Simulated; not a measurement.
A 7-atom cell of Al2Te5 (C2/m) from a materials database, relaxed with r2SCAN+rVV10. Al is surrounded by 4 Te at 2.57–2.68 Å; Te is surrounded by 1 Al at 2.57 Å and 2 Te at 3.02 Å; Te is surrounded by 4 Te at 3.02 Å; Te is surrounded by 3 Al at 2.67–2.68 Å.

Space group C2/m (No. 12). a = 13.687 Å, b = 4.173 Å, c = 9.923 Å, α = 90.00°, β = 126.73°, γ = 90.00°

| atom | site | symmetry | x | y | z |
| --- | --- | --- | --- | --- | --- |
| Al | 4i | m | 0.8726 | 0.5000 | 0.5969 |
| Te | 4i | m | 0.0885 | 0.5000 | 0.8755 |
| Te | 2a | 2/m | 0.0000 | 0.0000 | 0.0000 |
| Te | 4i | m | 0.1820 | 0.0000 | 0.6072 |

The questions ask for values computed with a PAW code on this geometry. No spin polarisation and no zero-point or thermal motion.

Given (6×6×4 mesh): With r2SCAN the valence top lies at A and the conduction bottom at M₂, 1.18 eV higher; the smallest vertical gap, at k = (-1/2, -1/2, 1/4), is 1.62 eV.

(1) What does PBE give for the gap (6×6×4 mesh)?

(2) How does the gap change from r2SCAN to HSE06 (4×4×2)?

(3) How does the gap change from r2SCAN to PBE0 (4×4×2)?

## Answers

(1) PBE gives an indirect gap of 0.90 eV, from A to M₂; the least direct gap is 1.30 eV at Y₂. The gap differs by -0.28 eV from r2SCAN's.

(2) With HSE06 the valence top lies at A and the conduction bottom at M₂, 1.55 eV higher; the smallest vertical gap, at M₂, is 1.86 eV. The gap differs by +0.36 eV from r2SCAN's.

(3) The PBE0 gap is indirect, 2.21 eV (A to M₂), below the direct gap of 2.49 eV at M₂. The gap differs by +1.03 eV from r2SCAN's.

Spin-orbit coupling is left out, which matters wherever the heavy atoms make up the band edges.

Coordinates of k points refer to the reciprocal vectors of the primitive cell of the runs.

The meshes of the hybrids are coarse, so their gaps aren't converged to the digits shown.

Time and hardware: 6 timed runs behind this (inputs of 7 atoms) took 17 s to 3.5 min of wall time each (median 1.8 min), on 4 threads of Arm Neoverse V1. For example: PBE band structure, 17 s; r2SCAN single point, 25 s; r2SCAN+rVV10 relaxation, 2.7 min; HSE06 single point, 3.5 min; PBE0 single point, 3.5 min. Launch command: `dft run input.yaml --threads 4 --pin off --max-ram 5529MiB --backend cpu --events-out ev --progress --plain --runs-dir out`. Each time covers all that its run computed. The hosts were shared, so the times are rough. The program was a development build.
